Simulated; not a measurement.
## InTe: the relaxed cell by functional

The starting cell is an entry of the Crystallography Open Database (1965):

```
In Te
1.0
     0.00000    3.08000    3.08000
     3.08000    0.00000    3.08000
     3.08000    3.08000    0.00000
In Te
1 1
Direct
  0.00000 0.00000 0.00000
  0.50000 0.50000 0.50000
```

Atoms and cell were relaxed at zero pressure with plane-wave PAW DFT (one set of PAW datasets, made under PBE, for all functionals; 420 eV; 9×9×9 Γ-centred mesh, fermi-dirac occupations of width 0.100 eV; no spin polarisation, no spin-orbit coupling, no dispersion correction), keeping the symmetry (Fm-3m, No. 225).

**Question.** What cells and energies do LDA, PBEsol, PBE give?

**Answer.** The relaxed conventional cells:

```json
{"functional": "LDA", "a (Å)": "6.107", "volume (Å³/atom)": "28.46", "formation energy (eV/atom)": "-0.290"}
{"functional": "PBEsol", "a (Å)": "6.166", "volume (Å³/atom)": "29.31", "formation energy (eV/atom)": "-0.285"}
{"functional": "PBE", "a (Å)": "6.296", "volume (Å³/atom)": "31.19", "formation energy (eV/atom)": "-0.293"}
{"functional": "the entry", "a (Å)": "6.160", "volume (Å³/atom)": "29.22", "formation energy (eV/atom)": "–"}
```

LDA gives the smallest volume and PBE the largest, 9.6 % more, the usual order, since LDA overbinds and PBE's gradient terms loosen the lattice. Against the entry's volume: LDA -2.6 %, PBEsol +0.3 %, PBE +6.8 %; PBEsol comes nearest. The formation energies span 0.01 eV an atom, lowest under PBE.

Caveats: each relaxation keeps the start's symmetry, so a distorted cell may lie lower; computed cells are at 0 K with fixed nuclei, while the entry holds thermal expansion, often some tenths of a per cent in volume and more in soft crystals; no spin-orbit coupling, which moves formation energies of heavy elements; formation energies are at zero smearing against the elements' usual phases under the same functional, gases as free molecules, uncorrected.

Cost: 4 timed runs behind this (inputs of 2 atoms) needed 5 to 8.2 s of wall time each, on 2 threads of Intel Xeon Platinum 8488C (Sapphire Rapids). Launch command: `dft run input.yaml --threads 2 --pin off --max-ram 5632MiB --backend cpu --events-out ev --progress --plain --runs-dir out`. The hosts were shared, so the times are rough. The program was a development build.
